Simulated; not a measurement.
input.yaml

```yaml
crystal:
  lattice:
    - [4.3520991728, 0.0, 0.0]
    - [-2.1760495864, 3.7690284434, 0.0]
    - [0.0, 0.0, 7.84280588]
  atoms:
    - { symbol: Ca, position: [0.0, 0.0, 0.0] }
    - { symbol: Ca, position: [0.0, 0.0, 0.5] }
    - { symbol: Cu, position: [0.3333333333, 0.6666666667, 0.25] }
    - { symbol: Cu, position: [0.6666666667, 0.3333333333, 0.75] }
    - { symbol: Sb, position: [0.3333333333, 0.6666666667, 0.75] }
    - { symbol: Sb, position: [0.6666666667, 0.3333333333, 0.25] }
basis:
  ecutwfc: 420
kpoints:
  mp_grid: { grid: [9, 9, 6] }
hamiltonian:
  xc: pbe
scf:
  occupations: { method: gaussian, width: 0.1 }
output:
  forces: true
  stress: true
  eigenvalues: true
```

It can be run as
```bash
dft run input.yaml --threads 1 --pin off --backend cpu --events-out ev --progress --plain --runs-dir out  # memory cap (--max-ram) not shown
```

The calculation used an electronic-structure code, DFT PBE, scalar-relativistic, plane waves, PAW.

From the run's log, abridged:

```
Pseudopotentials: kind: paw
Pseudopotential: Ca, paw, valence charge 10, recommended cutoff 420 eV (normal)
Pseudopotential: Cu, paw, valence charge 19, recommended cutoff 420 eV (normal)
Pseudopotential: Sb, paw, valence charge 15, recommended cutoff 420 eV (normal)
Functional definition: PBE
Crystal: 6 atoms, lattice volume = 128.647 Å³
Basis set: ecut = 420 eV, 2505 PW (Γ), exchange–correlation on 60×60×108 points (8 copies of the dense FFT grid, shifted against one another)
Bands: 53, of which v1, the nominal top of the filled ones, is band 44 counted from 1 (43 counted from 0)
Symmetry: 24 space group operations
Space group: P63/mmc (ITA 194), of the structure as read, at distance tolerance 5.0e-5 Å
k-points: 48 of 486
Initial density: superposition of atomic densities (neutral atoms: chi_scale 0, normalization atom), corrected by the library's trained network
Initial wavefunctions: pseudopotential atomic-orbital guess
Functional: x = pbe(κ = 0.804, μ = 0.21951497), c = pbe(β = 0.06672455)
SCF iter   1: F=—  HF=-29856.863735 eV  |F-HF|=—  |Δ(HF+E_count)|=         —  Δρ=3.17e-3  dr2=1.34e-2  ethr=1.77e-3  ⟨swp⟩=10.3  Hψ=11836  notcnv=0  defer=3
SCF iter   2: F=—  HF=-29856.865482 eV  |F-HF|=—  |Δ(HF+E_count)|=   1.75e-3  Δρ=3.40e-3  dr2=8.30e-3  ethr=1.52e-5  ⟨swp⟩=2.0  Hψ=4620  notcnv=0  defer=3
SCF iter   3: F=—  HF=-29856.863708 eV  |F-HF|=—  |Δ(HF+E_count)|=   1.77e-3  Δρ=9.56e-4  dr2=1.94e-3  ethr=9.43e-6  ⟨swp⟩=2.0  Hψ=3111  notcnv=0  defer=3
SCF iter   4: F=—  HF=-29856.863491 eV  |F-HF|=—  |Δ(HF+E_count)|=   2.17e-4  Δρ=3.71e-4  dr2=3.65e-4  ethr=2.20e-6  ⟨swp⟩=2.1  Hψ=3150  notcnv=0  defer=3
SCF iter   5: F=—  HF=-29856.863435 eV  |F-HF|=—  |Δ(HF+E_count)|=   5.61e-5  Δρ=1.72e-4  dr2=5.96e-5  ethr=4.15e-7  ⟨swp⟩=2.0  Hψ=3459  notcnv=0  defer=3
SCF iter   6: F=—  HF=-29856.863407 eV  |F-HF|=—  |Δ(HF+E_count)|=   2.84e-5  Δρ=6.62e-5  dr2=6.91e-6  ethr=6.77e-8  ⟨swp⟩=2.0  Hψ=3217  notcnv=0  defer=3
SCF iter   7: F=—  HF=-29856.863407 eV  |F-HF|=—  |Δ(HF+E_count)|=   1.36e-7  Δρ=5.49e-5  dr2=2.73e-6  ethr=7.85e-9  ⟨swp⟩=2.0  Hψ=3413  notcnv=0  defer=3
SCF iter   8: F=-29856.863406 eV  HF=-29856.863406 eV  |F-HF|=2.06e-8  |Δ(HF+E_count)|=   4.40e-7  Δρ=5.35e-6  dr2=5.71e-8  ethr=1.14e-10  ⟨swp⟩=9.5  Hψ=11612  notcnv=0
SCF 1 converged in 8 iterations: F = -29856.863406 eV  dr2 = 5.71e-8
SCF converged after 8 iterations
Free energy (F): -29856.863406 eV
Harris-Foulkes:  -29856.863406 eV  (|F-HF|=2.06e-8)
Internal energy: -29856.860964 eV  (E = F + TS)
E sigma→0 (E₀):  -29856.862185 eV
Entropy (-TS):   -0.002443 eV (-0.407 meV/atom)
Fermi energy:    11.818301 eV
--- Per-component energies (eV) ---
  E_band       = -1421.006304
  E_kinetic    = 1581.479912
  E_local      = -15213.097311  (includes V_loc(G=0)·N_el)
  E_nonlocal   = 1640.839220
  E_hartree    = 6691.060546
  E_xc         = -734.434247
  E_vxc        = -771.638442  (∫ρ·V_xc dr)
  E_paw        = -14203.593301  (= ΣΔE_a)
  E_vpaw       = -2040.699061  (= ΣTr[D̂ρ^β])
  E_aug_tail   = 0.000551  (compensation charges beyond the density's cutoff)
  E_ewald      = -9619.116335
  E_smearing   = -0.002443  (= −TS)
--- Forces (eV/Å), atoms counted from 1 ---
  atom   1  Ca     0.00000000     0.00000000     0.00000000
  atom   2  Ca     0.00000000     0.00000000     0.00000000
  atom   3  Cu     0.00000000     0.00000000     0.00000000
  atom   4  Cu     0.00000000     0.00000000     0.00000000
  atom   5  Sb     0.00000000     0.00000000     0.00000000
  atom   6  Sb     0.00000000     0.00000000     0.00000000
--- Stress (GPa, compression-positive) ---
        7.387279       0.000000       0.000000
        0.000000       7.387279       0.000000
        0.000000       0.000000       5.142097
  P = ⅓ Tr σ = 6.6389 GPa (66.389 kbar)
--- Band table (eV; the first three rows and the last of 48) ---
  k-point 0: bands = ["-101.4165", "-101.4165", "-58.8341", "-58.8341", "-58.8341", "-58.8341", "-58.7266", "-58.7266", "-29.5403", "-29.5348", "-17.0604", "-17.0604", "-17.0596", "-17.0596", "-17.0263", "-17.0263", "-17.0259", "-17.0259", "-17.0231", "-17.0224", "-10.6864", "-10.5804", "-10.5653", "-10.5653", "-10.5545", "-10.5545", "0.6096", "1.4535", "6.8577", "7.3037", "7.3037", "7.4884", "7.4884", "8.2258", "8.2899", "8.2899", "8.4291", "8.4291", "8.6428", "10.8932", "10.9301", "10.9301", "12.1821", "12.1821", "12.6914", "12.9145", "13.2206", "13.2206", "13.6174", "14.1010", "14.1010", "15.3511", "15.3511"]
  k-point 1: bands = ["-101.4165", "-101.4165", "-58.8341", "-58.8341", "-58.8341", "-58.8341", "-58.7266", "-58.7266", "-29.5400", "-29.5352", "-17.0604", "-17.0604", "-17.0597", "-17.0597", "-17.0263", "-17.0263", "-17.0259", "-17.0259", "-17.0230", "-17.0224", "-10.6794", "-10.5876", "-10.5645", "-10.5645", "-10.5553", "-10.5553", "0.6565", "1.3836", "6.9990", "7.3159", "7.3159", "7.4758", "7.4758", "8.1869", "8.2985", "8.2985", "8.4188", "8.4188", "8.6864", "10.4979", "10.9852", "10.9852", "12.0292", "12.0292", "12.8524", "12.9396", "13.2837", "13.2837", "13.8657", "14.3289", "14.3289", "14.7674", "14.7674"]
  k-point 2: bands = ["-101.4165", "-101.4165", "-58.8341", "-58.8341", "-58.8341", "-58.8341", "-58.7266", "-58.7266", "-29.5390", "-29.5362", "-17.0603", "-17.0603", "-17.0599", "-17.0599", "-17.0262", "-17.0262", "-17.0260", "-17.0260", "-17.0229", "-17.0226", "-10.6602", "-10.6072", "-10.5626", "-10.5626", "-10.5572", "-10.5572", "0.7900", "1.2056", "7.3492", "7.3492", "7.3610", "7.4415", "7.4415", "8.0521", "8.3223", "8.3223", "8.3915", "8.3915", "8.8398", "9.7827", "11.1457", "11.1457", "11.7139", "11.7139", "13.0014", "13.0127", "13.4725", "13.4725", "14.2141", "14.2141", "14.3628", "14.8812", "14.8812"]
  k-point 47: bands = ["-101.4165", "-101.4165", "-58.8341", "-58.8341", "-58.8340", "-58.8340", "-58.7266", "-58.7266", "-29.5348", "-29.5348", "-17.0595", "-17.0595", "-17.0588", "-17.0588", "-17.0278", "-17.0278", "-17.0270", "-17.0270", "-17.0185", "-17.0185", "-10.6157", "-10.6157", "-10.5968", "-10.5968", "-10.5954", "-10.5954", "2.1329", "2.1329", "6.3594", "6.3594", "7.6054", "7.6054", "7.8186", "7.8186", "8.1461", "8.1461", "8.3890", "8.3890", "8.4847", "8.4847", "8.5079", "8.5079", "10.5732", "10.5732", "12.1522", "12.1522", "14.8024", "14.8024", "15.3620", "15.3620", "15.6192", "15.6192", "16.2652"]
```

The calculation finished and met its thresholds.

Timing: the PBE single point behind this (6 atoms in its input) took 12 s of wall time on one thread (processor not recorded). The program was a development build.
